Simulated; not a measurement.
**LuRu3B2 (LuB2Ru3-type): response to moved atoms and strain**

Aim: move atoms of LuRu3B2 (LuB2Ru3-type) or strain its cell, and read the forces, the stress and the rise in energy.

Method: DFT PBE, scalar-relativistic, plane waves, PAW.

## Step 1: The starting structure

The structure is hexagonal, space group P6/mmm (No. 191). The conventional cell has a = 5.472 Å, b = 5.472 Å, c = 3.019 Å, α = 90.00°, β = 90.00°, γ = 120.00°. Lu (site symmetry 6/mmm) has 2 Lu at 3.02 Å and 12 Ru at 3.12 Å and 6 B at 3.16 Å as nearest neighbours. B (site symmetry -6m2) is surrounded by 6 Ru at 2.19 Å and 3 Lu at 3.16 Å. Ru (site symmetry mmm) is surrounded by 4 B at 2.19 Å.

Coordinates:

```
Lu B Ru
1.0
     5.47182    0.00000    0.00000
    -2.73591    4.73873    0.00000
     0.00000    0.00000    3.01939
Lu B Ru
1 2 3
Cartesian
  0.0000 0.0000 0.0000
  0.0000 3.1592 0.0000
  2.7359 1.5796 0.0000
  2.7359 0.0000 1.5097
  1.3680 2.3694 1.5097
  -1.3680 2.3694 1.5097
```

An earlier run at PBE left this cell at 13.049 Å³/atom and -0.02 GPa (6×6×10 mesh).

The changes: atom 2 (B) moved 0.2 Å along z; atom 1 (Lu) moved 0.08 Å along x; strain e1 = -0.01, atoms carried along; strain e4 = +0.01, atoms carried along; all atoms moved at random (σ = 0.03 Å), cell strained at random (1 %); all atoms moved at random (σ = 0.06 Å), cell strained at random (1 %).

## Step 2: Atom 2 (B) moved 0.2 Å along z

Input file input.yaml:

```yaml
crystal:
  lattice:
    - [5.471817018, 0.0, 0.0]
    - [-2.735908509, 4.7387325424, 0.0]
    - [0.0, 0.0, 3.0193869971]
  atoms:
    - { symbol: Lu, position: [0.0, 0.0, 0.0] }
    - { symbol: B, position: [0.3333333333, 0.6666666667, 0.0662386107] }
    - { symbol: B, position: [0.6666666667, 0.3333333333, 0.0] }
    - { symbol: Ru, position: [0.5, 0.0, 0.5] }
    - { symbol: Ru, position: [0.5, 0.5, 0.5] }
    - { symbol: Ru, position: [0.0, 0.5, 0.5] }
basis:
  ecutwfc: 420
  ecutrho_ratio: 4
kpoints:
  mp_grid: { grid: [6, 6, 10] }
hamiltonian:
  xc: pbe
scf:
  occupations: { method: gaussian, width: 0.05 }
output:
  forces: true
  stress: true
  eigenvalues: true
  write_density: true
  write_potential: true
  elf: true
  volumetric_format: npy
```

Launch:

```console
$ dft run input.yaml --threads 4 --pin off --max-ram 8192MiB --backend cpu --events-out ev --progress --plain --runs-dir out
```

The program printed, shortened:

```text
Warning: RAYON_NUM_THREADS=4 ignored (pool sized by the plan → 4); use --threads N
[...]
Pseudopotentials: kind: paw
Pseudopotential: Lu, paw, valence charge 25, recommended cutoff 420 eV (normal), Lu.paw
Pseudopotential: B, paw, valence charge 3, recommended cutoff 420 eV (normal), B.paw
Pseudopotential: Ru, paw, valence charge 16, recommended cutoff 420 eV (normal), Ru.paw
Functional definition: PBE
[...]
Crystal: 6 atoms, lattice volume = 78.291 Å³
Basis set: ecut = 420 eV, 1529 PW (Γ), exchange–correlation on 80×80×48 points (8 copies of the dense FFT grid, shifted against one another)
Bands: 48, of which v1, the nominal top of the filled ones, is band 40 counted from 1 (39 counted from 0)
Symmetry: 6 space group operations
Space group: P3m1 (ITA 156), of the structure as read, at distance tolerance 4.3e-5 Å
k-points: 54 of 360 (time reversal used)
[...]
SCF iter   1: F=—  HF=-32682.786521 eV  |F-HF|=—  |Δ(HF+E_count)|=         —  Δρ=3.11e-3  dr2=4.23e-3  ethr=1.77e-3  ⟨swp⟩=6.1  Hψ=10706  notcnv=0  defer=3
[...]
SCF iter   7: F=-32682.779807 eV  HF=-32682.779807 eV  |F-HF|=9.52e-9  |Δ(HF+E_count)|=   1.64e-8  Δρ=5.54e-6  dr2=1.80e-8  ethr=1.27e-10  ⟨swp⟩=17.0  Hψ=29545  notcnv=0
[...]
SCF converged after 7 iterations
Free energy (F): -32682.779807 eV
[...]
E sigma→0 (E₀):  -32682.776567 eV
Entropy (-TS):   -0.006479 eV (-1.080 meV/atom)
Fermi energy:    18.817531 eV
[...]
--- Forces (eV/Å), atoms counted from 1 ---
  atom   1  Lu    -0.00000000     0.00000000    -0.01911658
  atom   2  B     -0.00000000    -0.00000000    -2.64324744
  atom   3  B     -0.00000000     0.00000000     0.41311052
  atom   4  Ru     0.00000000     0.34774200     0.74975551
  atom   5  Ru     0.30115340    -0.17387100     0.74975551
  atom   6  Ru    -0.30115340    -0.17387100     0.74975551
[...]
--- Stress (GPa, compression-positive) ---
        2.090152       0.000000      -0.000000
        0.000000       2.090152       0.000000
       -0.000000      -0.000000       1.495858
  P = ⅓ Tr σ = 1.8921 GPa (18.921 kbar)
--- Band table (eV; the first three rows and the last of 54) ---
[...]
```

It took 9.7 s on 4 threads of Arm Neoverse V1, shared host; peak memory 0.49 GiB.

This gives: volume 13.049 Å³/atom, pressure 1.89 GPa, a metal on this mesh.

Forces on the atoms, as numbers:

| atom | x (eV/Å) | y (eV/Å) | z (eV/Å) |
| --- | --- | --- | --- |
| B2 | 0.000 | 0.000 | -2.643 |
| B3 | 0.000 | 0.000 | 0.413 |
| Ru4 | 0.000 | 0.348 | 0.750 |
| Ru5 | 0.301 | -0.174 | 0.750 |
| Ru6 | -0.301 | -0.174 | 0.750 |

Density in a lattice plane of the grid's cell (edges 5.47 and 3.02 Å, at 0.000 of the third edge), which holds Lu and Ru.

Ten even steps from ' ' (0.13 e/Å³) to '@' (47.44 e/Å³):
```
**==::                                      ::==
::..                                          ..
                                                
                      ......                    
                    ..........                  
                    ..::::::..                  
                    ..........                  
                      ......                    
                                                
::..                                          ..
**==::                                      ::==
@@##--                                      --##
```
Columns run along the first of these edges and rows up along the second, over one cell in 24 and 12 even steps from the bottom left corner. Atoms in the plane (fractional): Lu at (0.00, 0.00), Ru at (0.50, 0.50).

ELF in the same plane.

Values, 6 rows by 12 columns:
```
0.85 0.77 0.25 0.14 0.26 0.22 0.22 0.22 0.26 0.14 0.25 0.77
0.29 0.18 0.15 0.33 0.34 0.62 0.62 0.62 0.34 0.33 0.15 0.18
0.06 0.12 0.35 0.36 0.40 0.62 0.14 0.62 0.40 0.36 0.35 0.12
0.29 0.18 0.15 0.32 0.33 0.62 0.62 0.62 0.33 0.32 0.15 0.18
0.85 0.78 0.25 0.14 0.25 0.22 0.22 0.22 0.25 0.14 0.25 0.78
0.79 0.86 0.45 0.08 0.26 0.33 0.35 0.33 0.26 0.08 0.45 0.86
```
Columns run along the first of these edges and rows up along the second, over one cell in 12 and 6 even steps from the bottom left corner. Atoms in the plane (fractional): Lu at (0.00, 0.00), Ru at (0.50, 0.50).

Both are smooth fields of the valence electrons: close to the nuclei they are not physical.

The highest ELF values outside the cores: 0.68 beside B, off the lines to its neighbours, 0.7 Å from B; 0.66 in the shell around B, 0.8 Å from B.

## Step 3: Atom 1 (Lu) moved 0.08 Å along x

input.yaml: that of step 2 with these lines changed.

```diff
@@ -6,4 +6,4 @@
   atoms:
-    - { symbol: Lu, position: [0.0, 0.0, 0.0] }
-    - { symbol: B, position: [0.3333333333, 0.6666666667, 0.0662386107] }
+    - { symbol: Lu, position: [0.0146203719, 0.0, 0.0] }
+    - { symbol: B, position: [0.3333333333, 0.6666666667, 0.0] }
     - { symbol: B, position: [0.6666666667, 0.3333333333, 0.0] }
@@ -25,5 +25 @@
   eigenvalues: true
-  write_density: true
-  write_potential: true
-  elf: true
-  volumetric_format: npy
```

Launch:

```console
$ dft run input.yaml --threads 4 --pin off --max-ram 8192MiB --backend cpu --events-out ev --progress --plain --runs-dir out
```

The program printed, shortened:

```text
Warning: RAYON_NUM_THREADS=4 ignored (pool sized by the plan → 4); use --threads N
[...]
[... 5 set-up lines as earlier in the session ...]
[...]
Crystal: 6 atoms, lattice volume = 78.291 Å³
Basis set: ecut = 420 eV, 1529 PW (Γ), exchange–correlation on 80×80×48 points (8 copies of the dense FFT grid, shifted against one another)
Bands: 48, of which v1, the nominal top of the filled ones, is band 40 counted from 1 (39 counted from 0)
Symmetry: 4 space group operations
Space group: Amm2 (ITA 38), of the structure as read, at distance tolerance 4.3e-5 Å
k-points: 78 of 360 (time reversal used)
[...]
SCF iter   7: F=-32683.031887 eV  HF=-32683.031887 eV  |F-HF|=1.06e-8  |Δ(HF+E_count)|=   4.26e-9  Δρ=5.03e-6  dr2=1.36e-8  ethr=1.27e-10  ⟨swp⟩=11.8  Hψ=24256  notcnv=0
[...]
SCF converged after 7 iterations
Free energy (F): -32683.031887 eV
[...]
E sigma→0 (E₀):  -32683.028453 eV
Entropy (-TS):   -0.006868 eV (-1.145 meV/atom)
Fermi energy:    18.803964 eV
[...]
--- Forces (eV/Å), atoms counted from 1 ---
  atom   1  Lu    -0.24611607     0.00000000     0.00000000
  atom   2  B     -0.01217688    -0.00474214     0.00000000
  atom   3  B     -0.01217688     0.00474214    -0.00000000
  atom   4  Ru     0.23357310     0.00000000    -0.00000000
  atom   5  Ru     0.01845150     0.12302764    -0.00000000
  atom   6  Ru     0.01845150    -0.12302764     0.00000000
[...]
--- Stress (GPa, compression-positive) ---
        0.209988      -0.000000      -0.000000
       -0.000000       0.091947      -0.000000
       -0.000000      -0.000000       0.021490
  P = ⅓ Tr σ = 0.1078 GPa (1.078 kbar)
--- Band table (eV; the first three rows and the last of 78) ---
[...]
```

Wall time 9.3 s (4 threads of Arm Neoverse V1, shared host); peak memory 0.52 GiB.

In short: volume 13.049 Å³/atom, pressure 0.11 GPa, metallic.

Forces on the atoms, as numbers:

| atom | x (eV/Å) | y (eV/Å) | z (eV/Å) |
| --- | --- | --- | --- |
| Lu1 | -0.246 | 0.000 | 0.000 |
| B2 | -0.012 | -0.005 | 0.000 |
| B3 | -0.012 | 0.005 | 0.000 |
| Ru4 | 0.234 | 0.000 | 0.000 |
| Ru5 | 0.018 | 0.123 | 0.000 |
| Ru6 | 0.018 | -0.123 | 0.000 |

## Step 4: Strain e1 = -0.01, atoms carried along

input.yaml: that of step 3 with these lines changed.

```diff
@@ -2,7 +2,7 @@
   lattice:
-    - [5.471817018, 0.0, 0.0]
-    - [-2.735908509, 4.7387325424, 0.0]
+    - [5.4170988478, 0.0, 0.0]
+    - [-2.7085494239, 4.7387325424, 0.0]
     - [0.0, 0.0, 3.0193869971]
   atoms:
-    - { symbol: Lu, position: [0.0146203719, 0.0, 0.0] }
+    - { symbol: Lu, position: [0.0, 0.0, 0.0] }
     - { symbol: B, position: [0.3333333333, 0.6666666667, 0.0] }
```

Launch:

```console
$ dft run input.yaml --threads 4 --pin off --max-ram 8192MiB --backend cpu --events-out ev --progress --plain --runs-dir out
```

The program printed, shortened:

```text
Warning: RAYON_NUM_THREADS=4 ignored (pool sized by the plan → 4); use --threads N
[...]
[... 5 set-up lines as earlier in the session ...]
[...]
Crystal: 6 atoms, lattice volume = 77.508 Å³
Basis set: ecut = 420 eV, 1521 PW (Γ), exchange–correlation on 80×80×48 points (8 copies of the dense FFT grid, shifted against one another)
Bands: 48, of which v1, the nominal top of the filled ones, is band 40 counted from 1 (39 counted from 0)
Symmetry: 8 space group operations
Space group: Cmmm (ITA 65), of the structure as read, at distance tolerance 4.3e-5 Å
k-points: 78 of 360
[...]
SCF iter   7: F=-32683.031969 eV  HF=-32683.031969 eV  |F-HF|=1.26e-8  |Δ(HF+E_count)|=   3.92e-8  Δρ=6.62e-6  dr2=2.02e-8  ethr=1.27e-10  ⟨swp⟩=11.7  Hψ=24256  notcnv=0
[...]
SCF converged after 7 iterations
Free energy (F): -32683.031969 eV
[...]
E sigma→0 (E₀):  -32683.028720 eV
Entropy (-TS):   -0.006497 eV (-1.083 meV/atom)
Fermi energy:    19.039076 eV
[...]
--- Forces (eV/Å), atoms counted from 1 ---
  atom   1  Lu     0.00000000     0.00000000     0.00000000
  atom   2  B      0.00000000     0.09480586     0.00000000
  atom   3  B     -0.00000000    -0.09480586    -0.00000000
  atom   4  Ru     0.00000000     0.00000000     0.00000000
  atom   5  Ru    -0.00000000     0.00000000     0.00000000
  atom   6  Ru    -0.00000000    -0.00000000     0.00000000
[...]
--- Stress (GPa, compression-positive) ---
        3.881157      -0.000000      -0.000000
       -0.000000       1.539094      -0.000000
       -0.000000      -0.000000       1.534817
  P = ⅓ Tr σ = 2.3184 GPa (23.184 kbar)
--- Band table (eV; the first three rows and the last of 78) ---
[...]
```

Run time: 5.3 s. Hardware: 4 threads of Arm Neoverse V1, shared host; peak memory 0.56 GiB.

Result: volume 12.918 Å³/atom, pressure 2.32 GPa, no gap.

Forces on the atoms, as numbers:

| atom | x (eV/Å) | y (eV/Å) | z (eV/Å) |
| --- | --- | --- | --- |
| B2 | 0.000 | 0.095 | 0.000 |
| B3 | 0.000 | -0.095 | 0.000 |

## Step 5: Strain e4 = +0.01, atoms carried along

input.yaml: that of step 4 with these lines changed.

```diff
@@ -2,5 +2,5 @@
   lattice:
-    - [5.4170988478, 0.0, 0.0]
-    - [-2.7085494239, 4.7387325424, 0.0]
-    - [0.0, 0.0, 3.0193869971]
+    - [5.471817018, 0.0, 0.0]
+    - [-2.735908509, 4.7387325424, 0.0236936627]
+    - [0.0, 0.015096935, 3.0193869971]
   atoms:
```

Launch:

```console
$ dft run input.yaml --threads 4 --pin off --max-ram 8192MiB --backend cpu --events-out ev --progress --plain --runs-dir out
```

The program printed, shortened:

```text
Warning: RAYON_NUM_THREADS=4 ignored (pool sized by the plan → 4); use --threads N
[...]
[... 5 set-up lines as earlier in the session ...]
[...]
Crystal: 6 atoms, lattice volume = 78.289 Å³
Basis set: ecut = 420 eV, 1527 PW (Γ), exchange–correlation on 80×80×48 points (8 copies of the dense FFT grid, shifted against one another)
Bands: 48, of which v1, the nominal top of the filled ones, is band 40 counted from 1 (39 counted from 0)
[... 1 set-up line as earlier in the session ...]
Space group: C2/m (ITA 12), of the structure as read, at distance tolerance 4.3e-5 Å
k-points: 110 of 360
[...]
SCF iter   7: F=-32683.038326 eV  HF=-32683.038326 eV  |F-HF|=1.71e-8  |Δ(HF+E_count)|=   9.08e-9  Δρ=5.29e-6  dr2=1.42e-8  ethr=1.27e-10  ⟨swp⟩=11.7  Hψ=34247  notcnv=0
[...]
SCF converged after 7 iterations
Free energy (F): -32683.038326 eV
[...]
E sigma→0 (E₀):  -32683.034855 eV
Entropy (-TS):   -0.006941 eV (-1.157 meV/atom)
Fermi energy:    18.809278 eV
[...]
--- Forces (eV/Å), atoms counted from 1 ---
  atom   1  Lu     0.00000000     0.00000000     0.00000000
  atom   2  B      0.00000000    -0.00212165     0.00004629
  atom   3  B      0.00000000     0.00212165    -0.00004629
  atom   4  Ru     0.00000000     0.00000000     0.00000000
  atom   5  Ru     0.00000000     0.00000000     0.00000000
  atom   6  Ru     0.00000000     0.00000000     0.00000000
[...]
--- Stress (GPa, compression-positive) ---
       -0.004666       0.000000       0.000000
        0.000000       0.007334      -1.205029
        0.000000      -1.205029      -0.002732
  P = ⅓ Tr σ = -0.0000 GPa (-0.000 kbar)
--- Band table (eV; the first three rows and the last of 110) ---
[...]
```

It took 7.3 s on 4 threads of Arm Neoverse V1, shared host; peak memory 0.62 GiB.

In short: volume 13.048 Å³/atom, pressure 0.00 GPa, no gap.

## Step 6: All atoms moved at random (σ = 0.03 Å), cell strained at random (1 %)

Input file input.yaml:

```yaml
crystal:
  lattice:
    - [5.4532873435, 0.0330444, 0.0362054213]
    - [-2.6980263819, 4.7402418352, -0.0369373456]
    - [0.0199784053, -0.0120008992, 3.0258235466]
  atoms:
    - { symbol: Lu, position: [0.0002584648, -0.0047807988, 0.0041826535] }
    - { symbol: B, position: [0.3398770697, 0.6778843771, -0.0173676712] }
    - { symbol: B, position: [0.665232784, 0.3301956334, -1.2141e-05] }
    - { symbol: Ru, position: [0.4962303871, -0.0079448563, 0.5051204812] }
    - { symbol: Ru, position: [0.5022781319, 0.5079258792, 0.5067878166] }
    - { symbol: Ru, position: [-0.0038768375, 0.4967197654, 0.5012888608] }
basis:
  ecutwfc: 420
  ecutrho_ratio: 4
kpoints:
  mp_grid: { grid: [6, 6, 10] }
hamiltonian:
  xc: pbe
scf:
  occupations: { method: gaussian, width: 0.05 }
output:
  forces: true
  stress: true
  eigenvalues: true
```

Launch:

```console
$ dft run input.yaml --threads 4 --pin off --max-ram 8192MiB --backend cpu --events-out ev --progress --plain --runs-dir out
```

The program printed, shortened:

```text
Warning: RAYON_NUM_THREADS=4 ignored (pool sized by the plan → 4); use --threads N
[...]
[... 5 set-up lines as earlier in the session ...]
[...]
Crystal: 6 atoms, lattice volume = 78.482 Å³
Basis set: ecut = 420 eV, 1537 PW (Γ), exchange–correlation on 80×80×48 points (8 copies of the dense FFT grid, shifted against one another)
Bands: 48, of which v1, the nominal top of the filled ones, is band 40 counted from 1 (39 counted from 0)
Symmetry: 1 space group operations
Space group: P1 (ITA 1), of the structure as read, at distance tolerance 4.3e-5 Å
k-points: 184 of 360 (time reversal used)
[...]
SCF iter   7: F=-32682.946409 eV  HF=-32682.946409 eV  |F-HF|=6.54e-9  |Δ(HF+E_count)|=   3.45e-8  Δρ=5.29e-6  dr2=1.93e-8  ethr=1.27e-10  ⟨swp⟩=10.7  Hψ=64398  notcnv=0
[...]
SCF converged after 7 iterations
Free energy (F): -32682.946409 eV
[...]
E sigma→0 (E₀):  -32682.943207 eV
Entropy (-TS):   -0.006403 eV (-1.067 meV/atom)
Fermi energy:    18.767842 eV
[...]
--- Forces (eV/Å), atoms counted from 1 ---
  atom   1  Lu     0.02909919     0.12595441     0.01218422
  atom   2  B     -0.36472024    -0.58722900     0.89526351
  atom   3  B     -0.03964490     0.09732566     0.02762353
  atom   4  Ru    -0.15354107     1.20583323    -0.37985669
  atom   5  Ru     0.50404819    -0.71113058    -0.38053127
  atom   6  Ru     0.02475943    -0.13077951    -0.17468460
[...]
--- Stress (GPa, compression-positive) ---
       -0.245516      -1.721132      -1.733772
       -1.721131       0.736346       0.638043
       -1.733772       0.638043      -0.209647
  P = ⅓ Tr σ = 0.0937 GPa (0.937 kbar)
--- Band table (eV; the first three rows and the last of 184) ---
[...]
```

Run time: 24 s. Hardware: 4 threads of Arm Neoverse V1, shared host; peak memory 0.74 GiB.

This gives: volume 13.080 Å³/atom, pressure 0.09 GPa, no gap.

Forces on the atoms, as numbers:

| atom | x (eV/Å) | y (eV/Å) | z (eV/Å) |
| --- | --- | --- | --- |
| Lu1 | 0.029 | 0.126 | 0.012 |
| B2 | -0.365 | -0.587 | 0.895 |
| B3 | -0.040 | 0.097 | 0.028 |
| Ru4 | -0.154 | 1.206 | -0.380 |
| Ru5 | 0.504 | -0.711 | -0.381 |
| Ru6 | 0.025 | -0.131 | -0.175 |

## Step 7: All atoms moved at random (σ = 0.06 Å), cell strained at random (1 %)

Input file input.yaml:

```yaml
crystal:
  lattice:
    - [5.4654772775, -0.0285959872, -0.0984921275]
    - [-2.7575034901, 4.687188745, 0.064883246]
    - [-0.0543486465, 0.0099635724, 3.0225972415]
  atoms:
    - { symbol: Lu, position: [0.0027832983, 0.0062352383, 0.0080057516] }
    - { symbol: B, position: [0.334371387, 0.6660589985, -0.0209778609] }
    - { symbol: B, position: [0.6663217362, 0.3224542321, 0.0157963792] }
    - { symbol: Ru, position: [0.4907855201, -0.0044961255, 0.4742258577] }
    - { symbol: Ru, position: [0.5200709085, 0.5017635037, 0.5138392995] }
    - { symbol: Ru, position: [-0.01433285, 0.507984153, 0.5091105729] }
basis:
  ecutwfc: 420
  ecutrho_ratio: 4
kpoints:
  mp_grid: { grid: [6, 6, 10] }
hamiltonian:
  xc: pbe
scf:
  occupations: { method: gaussian, width: 0.05 }
output:
  forces: true
  stress: true
  eigenvalues: true
```

Launch:

```console
$ dft run input.yaml --threads 4 --pin off --max-ram 8192MiB --backend cpu --events-out ev --progress --plain --runs-dir out
```

The program printed, shortened:

```text
Warning: RAYON_NUM_THREADS=4 ignored (pool sized by the plan → 4); use --threads N
[...]
[... 5 set-up lines as earlier in the session ...]
[...]
Crystal: 6 atoms, lattice volume = 77.168 Å³
Basis set: ecut = 420 eV, 1501 PW (Γ), exchange–correlation on 80×80×48 points (8 copies of the dense FFT grid, shifted against one another)
Bands: 48, of which v1, the nominal top of the filled ones, is band 40 counted from 1 (39 counted from 0)
[... 2 set-up lines as earlier in the session ...]
k-points: 184 of 360 (time reversal used)
[...]
SCF iter   7: F=-32682.683868 eV  HF=-32682.683868 eV  |F-HF|=2.14e-8  |Δ(HF+E_count)|=   7.92e-8  Δρ=9.96e-6  dr2=6.24e-8  ethr=1.27e-10  ⟨swp⟩=12.3  Hψ=60560  notcnv=0
[...]
SCF converged after 7 iterations
Free energy (F): -32682.683868 eV
[...]
E sigma→0 (E₀):  -32682.681506 eV
Entropy (-TS):   -0.004725 eV (-0.787 meV/atom)
Fermi energy:    19.218349 eV
[...]
--- Forces (eV/Å), atoms counted from 1 ---
  atom   1  Lu    -0.21885864     0.40367320    -0.13124802
  atom   2  B      0.33238185    -0.53870707     0.72997862
  atom   3  B     -0.14948248    -0.06786736    -0.96996379
  atom   4  Ru     0.22980133    -0.98181034     0.76466486
  atom   5  Ru    -2.36882820     0.73012231    -0.34542962
  atom   6  Ru     2.17498184     0.45462660    -0.04801226
[...]
--- Stress (GPa, compression-positive) ---
        5.057663       1.857956       4.161809
        1.857956       8.042709      -1.473076
        4.161809      -1.473077       4.112537
  P = ⅓ Tr σ = 5.7376 GPa (57.376 kbar)
--- Band table (eV; the first three rows and the last of 184) ---
[...]
```

It took 23 s on 4 threads of Arm Neoverse V1, shared host; peak memory 0.74 GiB.

Read off: volume 12.861 Å³/atom, pressure 5.74 GPa, no gap.

Forces on the atoms, as numbers:

| atom | x (eV/Å) | y (eV/Å) | z (eV/Å) |
| --- | --- | --- | --- |
| Lu1 | -0.219 | 0.404 | -0.131 |
| B2 | 0.332 | -0.539 | 0.730 |
| B3 | -0.149 | -0.068 | -0.970 |
| Ru4 | 0.230 | -0.982 | 0.765 |
| Ru5 | -2.369 | 0.730 | -0.345 |
| Ru6 | 2.175 | 0.455 | -0.048 |

## Step 8: Results

| change | change of free energy (meV/atom) | largest force (eV/Å) | largest change of stress (GPa) |
| --- | --- | --- | --- |
| atom 2 (B) moved 0.2 Å along z | 43.58 | 2.643 | 2.11 |
| atom 1 (Lu) moved 0.08 Å along x | 1.57 | 0.246 | 0.23 |
| strain e1 = -0.01, atoms carried along | 1.55 | 0.095 | 3.90 |
| strain e4 = +0.01, atoms carried along | 0.49 | 0.002 | 1.21 |
| all atoms moved at random (σ = 0.03 Å), cell strained at random (1 %) | 15.81 | 1.274 | 1.73 |
| all atoms moved at random (σ = 0.06 Å), cell strained at random (1 %) | 59.57 | 2.503 | 8.06 |

Moving atom 2 by 0.20 Å meets a restoring force of 2.643 eV/Å along the move, a force constant of about 13.2 eV/Å². Moving atom 1 by 0.08 Å meets a restoring force of 0.246 eV/Å along the move, a force constant of about 3.1 eV/Å². The strain e1 = -0.01 changes that stress component by +3.90 GPa (compression positive), a ratio of 390 GPa; that is a secant over a finite strain with the atoms carried along, not the elastic constant. The strain e4 = +0.01 changes that stress component by -1.21 GPa (compression positive), a ratio of 121 GPa; that is a secant over a finite strain with the atoms carried along, not the elastic constant. No change lowers the energy by more than 0.5 meV/atom; other distortions weren't tried. Spin–orbit coupling is left out, though the cell holds Lu; it splits the 4f levels.
